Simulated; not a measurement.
**Time and memory for V₂O₅**

```yaml
crystal:
  lattice:
    - [3.545, 0.0, 0.0]
    - [0.0, 11.498, 0.0]
    - [0.0, 0.0, 4.345]
  atoms:
    - { symbol: V, position: [0.0, 0.1484, 0.8917] }
    - { symbol: V, position: [0.0, 0.8516, 0.8917] }
    - { symbol: V, position: [0.5, 0.6484, 0.1083] }
    - { symbol: V, position: [0.5, 0.3516, 0.1083] }
    - { symbol: O, position: [0.0, 0.3145, 0.009] }
    - { symbol: O, position: [0.0, 0.6855, 0.009] }
    - { symbol: O, position: [0.5, 0.8145, 0.991] }
    - { symbol: O, position: [0.5, 0.1855, 0.991] }
    - { symbol: O, position: [0.0, 0.0, 0.983] }
    - { symbol: O, position: [0.5, 0.5, 0.017] }
    - { symbol: O, position: [0.0, 0.1481, 0.5396] }
    - { symbol: O, position: [0.0, 0.8519, 0.5396] }
    - { symbol: O, position: [0.5, 0.6481, 0.4604] }
    - { symbol: O, position: [0.5, 0.3519, 0.4604] }
kpoints:
  mp_grid: { grid: [6, 2, 5] }
scf:
  occupations: { method: fermi_dirac, width: 0.02 }
hamiltonian:
  xc: pbe
  pseudopotentials: { kind: paw }
output:
  forces: true
  stress: true
  populations: true
  efg:
    quadrupole_moments_barn: { V: -0.052, O: -0.02558 }
    contact_densities: true
  write_density: true
  write_potential: true
  elf: true
  volumetric_format: npy
```

```sh
dft run input.yaml --threads 1 --pin off --max-ram 2560MiB --backend cpu --events-out ev --progress --plain --runs-dir out
```

It runs on 1 thread of Intel Xeon Platinum 8488C (Sapphire Rapids) (x86_64; 2 cores open to the job, memory cap 2.5 GiB, no GPU), a shared host with a load of 0.1 a core.

Q: How much time and memory should be set aside?

A: About 18 s of wall time (18 s of CPU time) and 0.63 GiB. The run holds 112 valence electrons in 70 bands, about 3443 plane waves a k-point and 24 irreducible k-points, and took 10 SCF iterations. Times on a shared host vary by tens of per cent.
